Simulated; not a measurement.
**NbC (Niobocarbide): relaxation of cell and atoms with RPBE+D4**

The system is NbC (Niobocarbide).

```xyz
2
Lattice="0.0000 2.2346 2.2346 2.2346 0.0000 2.2346 2.2346 2.2346 0.0000" Properties=species:S:1:pos:R:3 pbc="T T T"
Nb    0.0000    0.0000    0.0000
C     2.2346    2.2346    2.2346
```

- Program: an electronic-structure code
- Task: relaxation of cell and atoms
- Functional: RPBE
- Dispersion: D4
- Potentials or basis: all-electron LAPW, scalar-relativistic
- Basis error allowed: 0.001 eV/atom
- k mesh: 10 × 10 × 10
- Occupations: fermi-dirac, width 0.05 eV
- Spin: no spin polarisation

```
Relaxed volume                         : 11.01 Å³/atom
Relaxed cell                           : a = 3.146 Å, b = 3.146 Å, c = 3.146 Å, α = 60.00°, β = 60.00°, γ = 60.00°
Space group after relaxing (to 0.05 Å) : Fm-3m (No. 225)
Energy gained by relaxing              : 1.9 meV/atom
Ionic steps                            : 4
Pressure after relaxing                : 0.0 GPa
```

The path:
```csv
step,energy change (eV),largest force (eV/Å),volume (Å³)
1,0.0000,0.0000,22.32
2,-0.0029,0.0000,21.88
3,-0.0037,0.0000,22.02
4,-0.0037,0.0000,22.02
```

Final structure:
```yaml
crystal:
  lattice:
    - [0.00000, 2.22477, 2.22477]
    - [2.22477, 0.00000, 2.22477]
    - [2.22477, 2.22477, 0.00000]
  atoms:
    - { symbol: Nb, position: [0.00000, 0.00000, 0.00000] }
    - { symbol: C, position: [0.50000, 0.50000, 0.50000] }
```

Wall time 24 s on 1 thread of Arm Neoverse V1, with other jobs on the host, peak memory 0.31 GiB.
